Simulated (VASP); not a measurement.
# Mg3Sn in VASP: work function with PBE

Aim: the work function of Mg3Sn with PBE.

Everything below comes from runs of VASP 6.6.1. Logs are shortened: lines on timing, memory, paths and dates and some standing lists are left out, and cuts for length are marked.

## (1) The undisturbed slab

The cell holds a slab with vacuum, 12 atoms: a = 4.446 Å, b = 4.446 Å, c = 26.115 Å, α = 90.00°, β = 90.00°, γ = 90.00°.

## (2) Work function, PBE (the (1 0 0) slab of Mg3Sn, cut from the database cell, not relaxed)

INCAR

```
SYSTEM = Mg3Sn
ALGO = Fast
DIPOL = 0.5 0.5 0.500
EDIFF = 1E-7
ENCUT = 520
GGA = PE
IDIPOL = 3
ISIF = 2
ISMEAR = 0
LASPH = .TRUE.
LCHARG = .TRUE.
LDIPOL = .TRUE.
LELF = .TRUE.
LREAL = .FALSE.
LVACPOTAV = .TRUE.
LVHAR = .TRUE.
LWAVE = .FALSE.
NELM = 100
PREC = Accurate
SIGMA = 0.05
```

KPOINTS

```
k-points
0
G
  6 6 1
  0 0 0
```

POSCAR

```
Mg3Sn
1.0
    4.4458640767      0.0000000000      0.0000000000
    0.0000000000      4.4458640767      0.0000000000
    0.0000000000      0.0000000000     26.1146601917
Mg Sn
9 3
Direct
    0.5000000000      0.0000000000      0.2871950064
    0.0000000000      0.5000000000      0.2871950064
    0.5000000000      0.5000000000      0.3723170038
    0.5000000000      0.0000000000      0.4574390013
    0.0000000000      0.5000000000      0.4574390013
    0.5000000000      0.5000000000      0.5425609987
    0.5000000000      0.0000000000      0.6276829962
    0.0000000000      0.5000000000      0.6276829962
    0.5000000000      0.5000000000      0.7128049936
    0.0000000000      0.0000000000      0.3723170038
    0.0000000000      0.0000000000      0.5425609987
    0.0000000000      0.0000000000      0.7128049936
```

Potentials or basis: VASP PAW PBE potentials, release 64 (Mg, Sn_d).

The run is started by

```bash
$ cat potpaw_PBE.64/Mg/POTCAR potpaw_PBE.64/Sn_d/POTCAR > POTCAR
$ mpirun -np 1 vasp_std > vasp.out
```

OUTCAR:

```text
SYSTEM = Mg3Sn
   EDIFF = 1E-7
   ENCUT = 520
   GGA = PE
   ISIF = 2
   ISMEAR = 0
   LASPH = .TRUE.
   LREAL = .FALSE.
   NELM = 100
   PREC = Accurate

 ion  position               nearest neighbor table
   1  0.500  0.000  0.287-   3 3.14  10 3.14   3 3.14  10 3.14   2 3.14   2 3.14   2 3.14   2 3.14

   2  0.000  0.500  0.287-   3 3.14  10 3.14  10 3.14   3 3.14   1 3.14   1 3.14   1 3.14   1 3.14

   3  0.500  0.500  0.372-   1 3.14   2 3.14   1 3.14   2 3.14  10 3.14  10 3.14  10 3.14  10 3.14
                             5 3.14   5 3.14   4 3.14   4 3.14
   4  0.500  0.000  0.457-   6 3.14  11 3.14   6 3.14  11 3.14   5 3.14   5 3.14   5 3.14   5 3.14
                             3 3.14  10 3.14  10 3.14   3 3.14
   5  0.000  0.500  0.457-   6 3.14  11 3.14  11 3.14   6 3.14   4 3.14   4 3.14   4 3.14   4 3.14
                             3 3.14  10 3.14  10 3.14   3 3.14
   6  0.500  0.500  0.543-   4 3.14   5 3.14   4 3.14   5 3.14  11 3.14  11 3.14  11 3.14  11 3.14
                             8 3.14   8 3.14   7 3.14   7 3.14
   7  0.500  0.000  0.628-   9 3.14  12 3.14   9 3.14  12 3.14   8 3.14   8 3.14   8 3.14   8 3.14
                             6 3.14  11 3.14  11 3.14   6 3.14
   8  0.000  0.500  0.628-   9 3.14  12 3.14  12 3.14   9 3.14   7 3.14   7 3.14   7 3.14   7 3.14
                             6 3.14  11 3.14  11 3.14   6 3.14
   9  0.500  0.500  0.713-   7 3.14   8 3.14   7 3.14   8 3.14  12 3.14  12 3.14  12 3.14  12 3.14

  10  0.000  0.000  0.372-   1 3.14   2 3.14   2 3.14   1 3.14   3 3.14   3 3.14   3 3.14   3 3.14
                             4 3.14   5 3.14   4 3.14   5 3.14
  11  0.000  0.000  0.543-   4 3.14   5 3.14   5 3.14   4 3.14   6 3.14   6 3.14   6 3.14   6 3.14
                             7 3.14   8 3.14   7 3.14   8 3.14
  12  0.000  0.000  0.713-   7 3.14   8 3.14   8 3.14   7 3.14   9 3.14   9 3.14   9 3.14   9 3.14

  LATTYP: Found a simple tetragonal cell.
 ALAT       =     4.4458640767
 C/A-ratio  =     5.8739223110

  Lattice vectors:

 A1 = (   4.4458640767,   0.0000000000,   0.0000000000)
 A2 = (   0.0000000000,   4.4458640767,   0.0000000000)
 A3 = (   0.0000000000,   0.0000000000,  26.1146601917)

Analysis of symmetry for initial positions (statically):
=====================================================================
 Subroutine PRICEL returns:
 Original cell was already a primitive cell.

 Routine SETGRP: Setting up the symmetry group for a
 simple tetragonal supercell.

 Subroutine GETGRP returns: Found  8 space group operations
 (whereof  8 operations were pure point group operations)
 out of a pool of 16 trial point group operations.

The static configuration has the point symmetry C_4v.

Analysis of symmetry for dynamics (positions and initial velocities):
=====================================================================
 Subroutine PRICEL returns:
 Original cell was already a primitive cell.

 Routine SETGRP: Setting up the symmetry group for a
 simple tetragonal supercell.

 Subroutine GETGRP returns: Found  8 space group operations
 (whereof  8 operations were pure point group operations)
 out of a pool of 16 trial point group operations.

The dynamic configuration has the point symmetry C_4v.

 Subroutine INISYM returns: Found  8 space group operations
 (whereof  8 operations are pure point group operations),
 and found     1 'primitive' translations

----------------------------------------------------------------------------------------

                                     Primitive cell

  volume of cell :     516.1747

  direct lattice vectors                    reciprocal lattice vectors
     4.445864077  0.000000000  0.000000000     0.224928154  0.000000000  0.000000000
     0.000000000  4.445864077  0.000000000     0.000000000  0.224928154  0.000000000
     0.000000000  0.000000000 26.114660192     0.000000000  0.000000000  0.038292668

  length of vectors
     4.445864077  4.445864077 26.114660192     0.224928154  0.224928154  0.038292668

  position of ions in fractional coordinates (direct lattice)
     0.500000000  0.000000000  0.287195006
     0.000000000  0.500000000  0.287195006
     0.500000000  0.500000000  0.372317004
     0.500000000  0.000000000  0.457439001
     0.000000000  0.500000000  0.457439001
     0.500000000  0.500000000  0.542560999
     0.500000000  0.000000000  0.627682996
     0.000000000  0.500000000  0.627682996
     0.500000000  0.500000000  0.712804994
     0.000000000  0.000000000  0.372317004
     0.000000000  0.000000000  0.542560999
     0.000000000  0.000000000  0.712804994

  ion indices of the primitive-cell ions
   primitive index   ion index
                 1           1
                 2           2
                 3           3
                 4           4
                 5           5
                 6           6
                 7           7
                 8           8
                 9           9
                10          10
                11          11
                12          12

----------------------------------------------------------------------------------------

 KPOINTS: k-points

Automatic generation of k-mesh.
 Grid dimensions read from file:
 generate k-points for:    6    6    1

 Generating k-lattice:

  Cartesian coordinates                     Fractional coordinates (reciprocal lattice)
     0.037488026  0.000000000  0.000000000     0.166666667  0.000000000  0.000000000
     0.000000000  0.037488026  0.000000000     0.000000000  0.166666667  0.000000000
     0.000000000  0.000000000  0.038292668     0.000000000  0.000000000  1.000000000

  Length of vectors
     0.037488026  0.037488026  0.038292668

  Shift w.r.t. Gamma in fractional coordinates (k-lattice)
     0.000000000  0.000000000  0.000000000

 Subroutine IBZKPT returns following result:
 ===========================================

 Found     10 irreducible k-points:

 Following reciprocal coordinates:
            Coordinates               Weight
  0.000000  0.000000  0.000000      1.000000
  0.166667  0.000000  0.000000      4.000000
  0.333333  0.000000  0.000000      4.000000
  0.500000  0.000000  0.000000      2.000000
  0.166667  0.166667  0.000000      4.000000
  0.333333  0.166667  0.000000      8.000000
  0.500000  0.166667  0.000000      4.000000
  0.333333  0.333333  0.000000      4.000000
  0.500000  0.333333  0.000000      4.000000
  0.500000  0.500000  0.000000      1.000000
   k-points           NKPTS =     10   k-points in BZ     NKDIM =     10   number of bands    NBANDS=     37
   number of dos      NEDOS =    301   number of ions     NIONS =     12
   total plane-waves  NPLWV = 254016
   dimension x,y,z NGX =    36 NGY =   36 NGZ =  196
   dimension x,y,z NGXF=    72 NGYF=   72 NGZF=  392
   ions per type =               9   3
   NGX,Y,Z   is equivalent  to a cutoff of  13.46, 13.46, 12.48 a.u.
   NGXF,Y,Z  is equivalent  to a cutoff of  26.92, 26.92, 24.95 a.u.
 SYSTEM =  Mg3Sn
   PREC   = accura    normal or accurate (medium, high low for compatibility)
   ISTART =      0    job   : 0-new  1-cont  2-samecut
   ICHARG =      2    charge: 1-file 2-atom 10-const
   ISPIN  =      1    spin polarized calculation?
   LNONCOLLINEAR =      F non collinear calculations
   LSORBIT =      F    spin-orbit coupling
   LASPH  =      T    aspherical Exc in radial PAW
   ENCUT  =  520.0 eV  38.22 Ry    6.18 a.u.   8.27  8.27 48.56*2*pi/ulx,y,z
   NELM   =    100;   NELMIN=  2; NELMDL= -5     # of ELM steps
   EDIFF  = 0.1E-06   stopping-criterion for ELM
   LREAL  =      F    real-space projection
   EDIFFG = 0.1E-05   stopping-criterion for IOM
   NSW    =      0    number of steps for IOM
   IBRION =     -1    ionic relax: 0-MD 1-quasi-New 2-CG
   NFREE  =      0    steps in history (QN), initial steepest desc. (CG)
   ISIF   =      2    stress and relaxation
   ISYM   =      2    0-nonsym 1-usesym 2-fastsym
   POTIM  = 0.5000    time-step for ionic-motion
   TEBEG  =    0.0;   TEEND  =   0.0 temperature during run
   PSTRESS=    0.0 pullay stress
   NELECT =      60.0000    total number of electrons
   NUPDOWN=      -1.0000    fix difference up-down
   EMIN   =  10.00;   EMAX   =-10.00  energy-range for DOS
   EFERMI =   0.00;   METHOD = LEGACY
   ISMEAR =     0;   SIGMA  =   0.05  broadening in eV -4-tet -1-fermi 0-gaus
   EFERMI_NEDOS =   21; number of points for ismear=-14 and -15
   IALGO  =     68    algorithm
   IMIX   =      4    mixing-type and parameters
     AMIX     =   0.40;   BMIX     =  1.00
     AMIX_MAG =   1.60;   BMIX_MAG =  1.00
  volume/ion in A,a.u.               =      43.01       290.28
  Fermi-wavevector in a.u.,A,eV,Ry     =   0.798962  1.509820  8.685155  0.638341
  Thomas-Fermi vector in A             =   1.905974
   LORBIT       =      0    0 simple, 1 ext, 2 COOP (PROOUT), +10 PAW based schemes
   GGA     = PE    functional components
   LHFCALC =     F    Hartree Fock is set to
   AEXX    =    0.0000 exact exchange contribution
   IVDW    =     0    specifies the selected vdW correction
   LEPSILON=     F    determine dielectric tensor
   LRPA    =     F    only Hartree local field effects (RPA)
 non-spin polarized calculation
 RMM-DIIS sequential band-by-band and
 Gauss-broadening in eV      SIGMA  =   0.05
  energy-cutoff  :      520.00
  volume of cell :      516.17
 maximum number of plane-waves:     13925
 NGX is ok and might be reduce to    36
   NGX = 17   NGY = 17   NGZ = 97

 dipolmoment           0.000000      0.000000     -0.118709 electrons x Angstroem

 number of electron      59.9999984 magnetization

 dipolmoment           0.000000      0.000000      0.026639 electrons x Angstroem

 Free energy of the ion-electron system (eV)
  ---------------------------------------------------
  ext. energy  EPLUGINS =         0.00000000
  ---------------------------------------------------
  free energy    TOTEN  =       -24.98342648 eV

  energy without entropy =      -24.97567127  energy(sigma->0) =      -24.97954887

 E-fermi :   0.5428     XC(G=0):  -5.4799

 val. band max:        0.5330465719   @ k =   0.5000   0.0000   0.0000
 cond. band min:       0.5930164636   @ k =   0.1667   0.0000   0.0000
 fundamental gap:      0.0599698918
 Fermi energy:         0.5427523740

 k-point     1 :       0.0000    0.0000    0.0000
  band No.  band energies     occupation
      1     -20.5985      2.00000
      2     -20.5985      2.00000
      3     -20.5975      2.00000
      4     -20.5945      2.00000
      5     -20.5895      2.00000
      6     -20.5744      2.00000
[... 29 lines left out ...]
     36       2.3676      0.00000
     37       2.3976      0.00000

 k-point     2 :       0.1667    0.0000    0.0000
  band No.  band energies     occupation
      1     -20.5993      2.00000
      2     -20.5984      2.00000
      3     -20.5970      2.00000
      4     -20.5922      2.00000
      5     -20.5902      2.00000
      6     -20.5752      2.00000
[... 29 lines left out ...]
     36       3.0206      0.00000
     37       3.3002      0.00000
[... 278 lines left out ...]
     36       1.6683      0.00000
     37       1.9935      0.00000

 k-point    10 :       0.5000    0.5000    0.0000
  band No.  band energies     occupation
      1     -20.6016      2.00000
      2     -20.6016      2.00000
      3     -20.5963      2.00000
      4     -20.5915      2.00000
      5     -20.5781      2.00000
      6     -20.5774      2.00000
[... 29 lines left out ...]
     36       1.1981      0.00000
     37       2.4158      0.00000

------------------------ aborting loop because EDIFF is reached ----------------------------------------

  FORCE on cell =-STRESS in cart. coord.  units (eV):
  Direction    XX          YY          ZZ          XY          YZ          ZX
  --------------------------------------------------------------------------------------
  -------------------------------------------------------------------------------------
  Total       -1.7355051     -1.7355051      3.8233434      0.0000000      0.0000000      0.0000000
  in kB       -5.3869101     -5.3869101     11.8674429      0.0000000      0.0000000      0.0000000
  external PRESSURE =       0.3645409 kB  Pullay stress =       0.0000000 kB

 VOLUME and BASIS-vectors are now :
 -----------------------------------------------------------------------------
  energy-cutoff  :      520.00
  volume of cell :      516.17
      direct lattice vectors                 reciprocal lattice vectors
     4.445864077  0.000000000  0.000000000     0.224928154  0.000000000  0.000000000
     0.000000000  4.445864077  0.000000000     0.000000000  0.224928154  0.000000000
     0.000000000  0.000000000 26.114660192     0.000000000  0.000000000  0.038292668

 POSITION                                       TOTAL-FORCE (eV/Angst)
 -----------------------------------------------------------------------------------
      2.22293      0.00000      7.50000        -0.000000      0.000000     -0.177002
      0.00000      2.22293      7.50000        -0.000000      0.000000     -0.177002
      2.22293      2.22293      9.72293        -0.000000      0.000000      0.005834
      2.22293      0.00000     11.94586        -0.000000     -0.000000      0.015034
      0.00000      2.22293     11.94586        -0.000000      0.000000      0.015034
      2.22293      2.22293     14.16880        -0.000000      0.000000      0.015263
      2.22293      0.00000     16.39173        -0.000000      0.000000      0.142570
      0.00000      2.22293     16.39173        -0.000000      0.000000      0.142570
      2.22293      2.22293     18.61466        -0.000000     -0.000000      0.216264
      0.00000      0.00000      9.72293        -0.000000      0.000000     -0.000062
      0.00000      0.00000     14.16880        -0.000000      0.000000     -0.199876
      0.00000      0.00000     18.61466         0.000000      0.000000      0.001372
 -----------------------------------------------------------------------------------
    total drift:                                0.000000     -0.000000      0.000414

  FREE ENERGIE OF THE ION-ELECTRON SYSTEM (eV)
  ---------------------------------------------------
  free  energy   TOTEN  =       -24.9834264828 eV

  energy  without entropy=      -24.9756712653  energy(sigma->0) =      -24.97954887

 vacuum level on the upper side and lower side of the slab         4.688         4.444
```

Run time: 4.1 min. Hardware: 1 thread of Intel Xeon 6975P-C (Granite Rapids), shared host; peak memory 0.61 GiB.

What came out:

- Free energy: -24.9834 eV
- Largest force: 0.216 eV/Å
- Band gap on the k mesh: none (metal or under the smearing width)
- Work function of the upper face: 4.15 eV
- Work function of the lower face: 3.90 eV

Forces on the atoms (eV/Å):
```
Mg   0.000  0.000 -0.177
Mg   0.000  0.000 -0.177
Mg   0.000  0.000  0.006
Mg   0.000  0.000  0.015
Mg   0.000  0.000  0.015
Mg   0.000  0.000  0.015
Mg   0.000  0.000  0.143
Mg   0.000  0.000  0.143
Mg   0.000  0.000  0.216
Sn   0.000  0.000  0.000
Sn   0.000  0.000 -0.200
Sn   0.000  0.000  0.001
```
